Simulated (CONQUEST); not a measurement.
# CdSe (Fm-3m) in CONQUEST: further runs, part 2 of 2

CONQUEST 1.3.

### 3 Single point, LDA-VWN, collinear spin, antiferromagnetic start (volume scaled by 0.8)

Input file Conquest_input:

```
IO.Title CdSe
IO.Coordinates coords.dat
IO.FractionalAtomicCoords T
IO.Iprint 2
IO.Iprint_init 1
General.NumberOfSpecies 3
General.PseudopotentialType hamann
General.FunctionalType -1007
General.DifferentFunctional T
AtomMove.TypeOfRun static
AtomMove.FullStress T
Grid.GridCutoff 100
DM.SolutionMethod diagon
Diag.MPMesh T
Diag.GammaCentred T
Diag.MPMeshX 5
Diag.MPMeshY 5
Diag.MPMeshZ 3
Diag.kT 0.00367493
minE.SCTolerance 1e-6
SC.MaxIters 100
IO.AtomChargeOutput T
Spin.SpinPolarised T
Spin.FixSpin F
SC.LinearMixingFactor 0.3
SC.MaxPulay 8
%block ChemicalSpeciesLabel
1 112.410 Cd_1
2 112.410 Cd_2
3 78.960 Se
%endblock
%block Cd_1
Atom.SpinNeUp 10.2500
Atom.SpinNeDn 9.7500
%endblock
%block Cd_2
Atom.SpinNeUp 9.7500
Atom.SpinNeDn 10.2500
%endblock
%block Se
Atom.SpinNeUp 8.0000
Atom.SpinNeDn 8.0000
%endblock
```

Input file coords.dat:

```
    7.1300232214     0.0000000000     0.0000000000
    0.0000000000     7.1300232214     0.0000000000
    0.0000000000     0.0000000000    10.0833755386
4
  0.0000000000   0.0000000000   0.0000000000 1 T T T
  0.5000000000   0.5000000000   0.5000000000 2 T T T
  0.0000000000   0.0000000000   0.5000000000 3 T T T
  0.5000000000   0.5000000000   0.0000000000 3 T T T
```

Potentials or basis: PseudoDojo NC LDA, DZ, grid cutoff 100 Ha.

Run with:

```
> Conquest
```

Standard output:

```text
Simulation cell dimensions:     7.1300 a0 x     7.1300 a0 x    10.0834 a0

      Atomic coordinates (a0)
         Atom         X         Y         Z  Species
            1    0.0000    0.0000    0.0000        1
            2    3.5650    3.5650    5.0417        2
            3    0.0000    0.0000    5.0417        3
            4    3.5650    3.5650    0.0000        3

         Monkhorst-Pack mesh:   5 x   5 x   3 gamma-centred
        This calculation includes non-local pseudopotentials,
         with a maximum core radius of      6.76493762

    Job title: CdSe
    Job to be run: static calculation

    Ground state search:
      Support functions represented with PAO basis
      1:1 PAO to SF mapping
      Spin-polarised electrons; population difference free
      Solving for the K matrix using diagonalisation
      Using Fermi-Dirac smearing

    Integration grid size:     36 x   36 x   48

    Integration grid spacing:  0.198 a0 x 0.198 a0 x 0.210 a0

    Number of species:  3
    --------------------------------------------------------
    |   #  mass (au)  Charge (e)  SF Rad (a0)  NSF  Label  |
    --------------------------------------------------------
    |   1    112.410      20.000        7.142   16  Cd_1   |
    |   2    112.410      20.000        7.142   16  Cd_2   |
    |   3     78.960      16.000        6.722   13  Se     |
    --------------------------------------------------------
          SCF tolerance:                 0.00000100
          SCF iterations:               100

    LibXC version:  6. 2. 2
    Using the LDA functional Slater exchange
    Using the LDA functional Vosko, Wilk & Nusair (VWN5)

           radial cut-off to be used is taken to be max PAO cut-off radius for this species:    6.764938

           greatest ang. mom. for making density from PAOs:  2

           radial cut-off to be used is taken to be max PAO cut-off radius for this species:    6.764938

           greatest ang. mom. for making density from PAOs:  2

           radial cut-off to be used is taken to be max PAO cut-off radius for this species:    6.366323

           greatest ang. mom. for making density from PAOs:  2
    Minimum blocs/proc is      972. Maximum blocs/proc is      972
    set_atom_dens: In set_atomic_density, electrons (spin=1):      36.000000000000
    set_atom_dens: In set_atomic_density, electrons (spin=2):      36.000000000000
 matrix_size & matrix_size_padH =           58          58

    Screened ion int: energy:    -474.898876835456 Ha

    new_SC_potl: Starting.  Tolerance:  0.10000E-05

    PulayMixSC: Starting Pulay mixing, A_up =  0.300 A_dn =  0.300
    PulayMixSC: Spin populations are to be relaxed.
          Harris-Foulkes Energy            :      -592.940125528470162 Ha
          GroundState Energy (E-(1/2)TS)   :      -592.940272375980499 Ha
          Free Energy (E-TS)               :      -592.940419223490949 Ha
          DFT Total Energy                 :      -592.858431493879266 Ha
          Total number of electrons        :        71.999999999998693
          Number of electrons spin up      :        36.000000000000256
          Number of electrons spin down    :        35.999999999998444
          Spin polarisation (NeUP - NeDN)  :         0.000000000001812
    PulayMixSC: Pulay iteration     1 residual:              0.21734E-02
          Harris-Foulkes Energy            :      -592.905776714612443 Ha
          GroundState Energy (E-(1/2)TS)   :      -592.906118725359761 Ha
          Free Energy (E-TS)               :      -592.906460736107078 Ha
          DFT Total Energy                 :      -592.893502111738826 Ha
          Total number of electrons        :        72.000018262435759
          Number of electrons spin up      :        36.000009131217986
          Number of electrons spin down    :        36.000009131217766
          Spin polarisation (NeUP - NeDN)  :         0.000000000000220
[... 40 lines left out ...]
          DFT Total Energy                 :      -592.899312251609217 Ha
          Total number of electrons        :        72.000057250545538
          Number of electrons spin up      :        36.000028625272904
          Number of electrons spin down    :        36.000028625272634
          Spin polarisation (NeUP - NeDN)  :         0.000000000000270
    PulayMixSC: Pulay iteration     7 residual:              0.10411E-05
          Harris-Foulkes Energy            :      -592.899311933667377 Ha
          GroundState Energy (E-(1/2)TS)   :      -592.899946735186859 Ha
          Free Energy (E-TS)               :      -592.900581536706341 Ha
          DFT Total Energy                 :      -592.899311933583817 Ha
          Total number of electrons        :        72.000057416920981
          Number of electrons spin up      :        36.000028708460718
          Number of electrons spin down    :        36.000028708460270
          Spin polarisation (NeUP - NeDN)  :         0.000000000000448
    PulayMixSC: Pulay iteration     8 residual:              0.76675E-07
    PulayMixSC: Reached SCF tolerance of  0.76675E-07 after      8 iterations
      | Number of electrons (u/d)=        36.000029       36.000029
      |* band energy as 2Tr[K.H] =       -98.973233933603552 Ha
      |  screened ion-ion energy =      -474.898876835455781 Ha
      |  Ha correction           =         0.787277296834459 Ha
      |  XC correction           =       -19.814475288182162 Ha
      | GS Energy as E-(1/2)TS   =      -592.899946735186859 Ha
      | Free Energy as E-TS      =      -592.900581536706341 Ha
      |* Harris-Foulkes energy   =      -592.899311933667377 Ha
      |* DFT total energy        =      -592.899311933583817 Ha
      |  estimated accuracy      =        -0.000000000083560 Ha

    force: Forces on atoms (Ha/a0)
    force:  Atom   X              Y              Z
    force:     1  -0.0000000000   0.0000000000  -0.0000000000
    force:     2  -0.0000000000  -0.0000000000  -0.0000000000
    force:     3  -0.0000000000   0.0000000000  -0.0000000000
    force:     4  -0.0000000000  -0.0000000000   0.0000000000

    force: Maximum force :        0.00000000(Ha/a0) on atom         4 in z direction
    force: Force Residual:        0.00000000 Ha/a0
    force: Total stress:        -13.62381500     0.00000000     0.00000000 GPa
                             0.00000000   -13.62381500     0.00000000
                             0.00000000     0.00000000   -13.90431728
    force: Average pressure:     13.71731576 GPa

    force: Finished force
    get_E_and_F: Change in energy during last step of electronic optimisation:  0.34153E-06

    BIBLIOGRAPHY: Please consider citing the following references in the conquest.bib file

    CONQUEST:         Bowler2002pt, Miyazaki2004, Nakata2020
    Basis:            Bowler2019
    DM:               Bowler:2006xr
    Pseudopotentials: Hamann2013, Bowler2019
    XC references from LibXC:
      P. A. M. Dirac.,  Math. Proc. Cambridge Philos. Soc. 26, 376 (1930)

    Warnings written to file Conquest_warnings; please check
```

It took 28 s on 1 thread of Intel Xeon 6975P-C (Granite Rapids), shared host; peak memory 0.54 GiB.

Results:

```
Free energy            : -16133.6467 eV
Pressure               : 13.7 GPa
Band gap on the k mesh : none (metal or under the smearing width)
Net moment             : 0.00 μB per cell
Mulliken charges       : Cd +1.14; Se -1.14 e
```

Stress tensor (GPa, compression positive):
```
13.62  0.00  0.00
 0.00 13.62  0.00
 0.00  0.00 13.90
```

Caveat: the k mesh is coarse (spacing up to 0.39 Å⁻¹), so the values aren't converged; the atomic basis is small; Mulliken charges move with the basis; the box holds several primitive cells, so bands are folded and the points are those of the box's own zone; the basis of atomic orbitals isn't converged, which shifts pressures, moduli and gaps.

### 4 Relaxation of cell and atoms, PBEsol, collinear spin, random start (edges of the box strained at random at fixed volume)

Input file Conquest_input:

```
IO.Title CdSe
IO.Coordinates coords.dat
IO.FractionalAtomicCoords T
IO.Iprint 2
IO.Iprint_init 1
General.NumberOfSpecies 3
General.PseudopotentialType hamann
AtomMove.TypeOfRun cg
Grid.GridCutoff 80
DM.SolutionMethod diagon
Diag.MPMesh T
Diag.GammaCentred T
Diag.MPMeshX 3
Diag.MPMeshY 3
Diag.MPMeshZ 2
Diag.kT 0.00367493
minE.SCTolerance 1e-6
SC.MaxIters 100
IO.AtomChargeOutput T
Spin.SpinPolarised T
Spin.FixSpin F
SC.LinearMixingFactor 0.3
SC.MaxPulay 8
SC.WaveDependentMetric T
AtomMove.NumSteps 25
AtomMove.WriteExtXYZ T
AtomMove.OutputFreq 1
AtomMove.WriteXSF F
AtomMove.MaxForceTol 5e-4
AtomMove.OptCell T
AtomMove.OptCellMethod 3
AtomMove.StressTolerance 0.2
AtomMove.CGLineMin safe
%block ChemicalSpeciesLabel
1 112.410 Cd_1
2 112.410 Cd_2
3 78.960 Se
%endblock
%block Cd_1
Atom.SpinNeUp 10.0700
Atom.SpinNeDn 9.9300
%endblock
%block Cd_2
Atom.SpinNeUp 10.0950
Atom.SpinNeDn 9.9050
%endblock
%block Se
Atom.SpinNeUp 8.0000
Atom.SpinNeDn 8.0000
%endblock
```

Input file coords.dat:

```
    7.7143911640     0.0000000000     0.0000000000
    0.0000000000     7.6307764522     0.0000000000
    0.0000000000     0.0000000000    10.8849755457
4
  0.0000000000   0.0000000000   0.0000000000 1 T T T
  0.5000000000   0.5000000000   0.5000000000 2 T T T
  0.0000000000   0.0000000000   0.5000000000 3 T T T
  0.5000000000   0.5000000000   0.0000000000 3 T T T
```

Potentials or basis: PseudoDojo NC PBEsol, SZ, grid cutoff 80 Ha.

Run with:

```
> Conquest
```

Standard output:

```text
Simulation cell dimensions:     7.7144 a0 x     7.6308 a0 x    10.8850 a0

      Atomic coordinates (a0)
         Atom         X         Y         Z  Species
            1    0.0000    0.0000    0.0000        1
            2    3.8572    3.8154    5.4425        2
            3    0.0000    0.0000    5.4425        3
            4    3.8572    3.8154    0.0000        3

         Monkhorst-Pack mesh:   3 x   3 x   2 gamma-centred
        This calculation includes non-local pseudopotentials,
         with a maximum core radius of      6.68472097

    Job title: CdSe
    Job to be run: Combined CG atomic and cell relaxation

    Ground state search:
      Support functions represented with PAO basis
      1:1 PAO to SF mapping
      Spin-polarised electrons; population difference free
      Solving for the K matrix using diagonalisation
      Using Fermi-Dirac smearing

    Integration grid size:     32 x   32 x   48

    Integration grid spacing:  0.241 a0 x 0.238 a0 x 0.227 a0

    Number of species:  3
[... 238 lines left out ...]
      force: Maximum force :        0.00018966(Ha/a0) on atom         3 in z direction
      force: Force Residual:        0.00019291 Ha/a0
      force: Total stress:          0.03188798    -0.09867261    -0.03761106 GPa
      force: Average pressure:      0.03479857 GPa

      get_E_and_F: Change in energy during last step of electronic optimisation: -0.59248E+03

WARNING: Electronic structure dE is similar to atom movement dE; increase tolerance   -592.480348883298     -0.000001660148

      safemin_full: exit after    4 iterations with enthalpy     -592.4803488833 Ha

      Simulation cell dimensions:     8.0788 a0 x     7.9834 a0 x    10.6419 a0

      Atomic coordinates (a0)
         Atom         X         Y         Z  Species
            1    8.0785    7.9834    0.0038        1
            2    4.0393    3.9917    5.3248        2
            3    8.0788    0.0000    5.3221        3
            4    4.0394    3.9917    0.0011        3

    GeomOpt - Iter:    4 MaxF:   0.00018966 Ha/a0 H:    -592.48034888 Ha MaxS:   0.09867261 GPa/
    Force Residual:              0.00019291 Ha/a0
    Maximum force:               0.00018966 Ha/a0
    Force tolerance:             0.00050000 Ha/a0
    Maximum stress:              0.09867261 GPa
    Stress tolerance:            0.20000000 GPa
    Change in stress:            0.00299125 GPa
    Enthalpy change:            -0.00000166 Ha
    Enthalpy tolerance:          0.00001000 Ha

    GeomOpt converged in    4 iterations
    full_cg_run: Maximum stress below threshold:            0.09867261 GPa
    full_cg_run: Maximum force below threshold:             0.00018966 Ha/a0

    BIBLIOGRAPHY: Please consider citing the following references in the conquest.bib file

    CONQUEST:         Bowler2002pt, Miyazaki2004, Nakata2020
    Basis:            Bowler2019
    DM:               Bowler:2006xr
    Pseudopotentials: Hamann2013, Bowler2019
    Cell optimisation:Pfrommer1997
    XC references from LibXC:

    Warnings written to file Conquest_warnings; please check
```

coord_next.dat (final structure, written by the run):

```text
      8.07881387398710515      0.00000000000000000      0.00000000000000000
      0.00000000000000000      7.98338828790102450      0.00000000000000000
      0.00000000000000000      0.00000000000000000     10.64194474824520853
       4
      0.99996454727785578      0.99999885609916905      0.00035995224108094     1  T  T  T
      0.49998352173571148      0.50000048915025230      0.50035993648465393     2  T  T  T
      0.99999927837450497      0.00000000329599808      0.50010769457886051     3  T  T  T
      0.49999930982259966      0.49999999624798053      0.00010768046681360     3  T  T  T
```

Run time: 70 s. Hardware: 1 thread of Intel Xeon Platinum 8375C at 2.90GHz (Ice Lake), shared host; peak memory 0.26 GiB.

These settings aren't checked as converged (typed here: SC.WaveDependentMetric = T): the numbers below hold their error.

Results:

```yaml
Free_energy: -16122.2785 eV
Relaxed_volume: 25.43 Å³/atom
Relaxed_cell: a = 4.275 Å, b = 4.225 Å, c = 5.631 Å, α = 90.00°, β = 90.00°, γ = 90.00°
Space_group_after_relaxing_to_0.05_Å: Immm (No. 71)
Energy_gained_by_relaxing: 34.1 meV/atom
Ionic_steps: 5
Pressure_after_relaxing: 0.0 GPa
Largest_force_after_relaxing: 0.011 eV/Å
Band_gap_on_the_k_mesh: none (metal or under the smearing width)
Net_moment: 0.00 μB per cell
Mulliken_charges: Cd +0.79; Se -0.79 e
```

Caveat: the k mesh is coarse (spacing up to 0.55 Å⁻¹), so the values aren't converged; the atomic basis is small; Mulliken charges move with the basis; only the three edges of the box relax, its angles stay right; the energies along the path lack the entropy term of the smearing; the basis of atomic orbitals isn't converged, which shifts pressures, moduli and gaps.
